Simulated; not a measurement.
A run of the program is set up as follows.

The input input.yaml:

```yaml
crystal:
  lattice:
    - [5.7315034, 0.0, 0.0]
    - [0.0, 3.34277818, 0.0]
    - [0.0, 0.0, 6.36869092]
  atoms:
    - { symbol: Ru, position: [0.00542911, 0.75, 0.20446356] }
    - { symbol: Ru, position: [0.99457089, 0.25, 0.79553644] }
    - { symbol: Ru, position: [0.50542911, 0.75, 0.29553644] }
    - { symbol: Ru, position: [0.49457089, 0.25, 0.70446356] }
    - { symbol: As, position: [0.80377985, 0.75, 0.56990481] }
    - { symbol: As, position: [0.19622015, 0.25, 0.43009519] }
    - { symbol: As, position: [0.30377985, 0.75, 0.93009519] }
    - { symbol: As, position: [0.69622015, 0.25, 0.06990481] }
hamiltonian:
  xc: pbesol
  pseudopotentials: { kind: paw }
kpoints:
  mp_grid: { grid: [5, 8, 4] }
scf:
  occupations: { method: fermi_dirac, width: 0.05 }
output:
  forces: true
  stress: true
  eigenvalues: true
relax:
  f_tol: 0.01
  max_steps: 40
  cell: { stress_tol: 0.05, p_target: 20.0 }
```

Potentials or basis: built-in PAW.

Command:

```bash
$ dft run input.yaml --threads 4 --pin off --max-ram 11264MiB --backend cpu --events-out ev --progress --plain --runs-dir out
```

(1) Predict the relaxed volume.

(2) What does it give for the space group after relaxing (to 0.05 Å)?

(3) Estimate the band gap on the k mesh.

Results:

(1) 13.69 Å³/atom.

(2) Pnma (No. 62).

(3) none (metal or under the smearing width).

Caveat: the PAW data sets come from PBE, with cores solved anew for the run's functional, which leaves a small shift of forces and pressure.

The PBEsol cell relaxation behind this (8 atoms in its input) took 55 s (wall time) on 4 threads of Arm Neoverse V1, with a peak memory of 0.72 GiB. The host was shared, so the time is rough. The program was a development build.
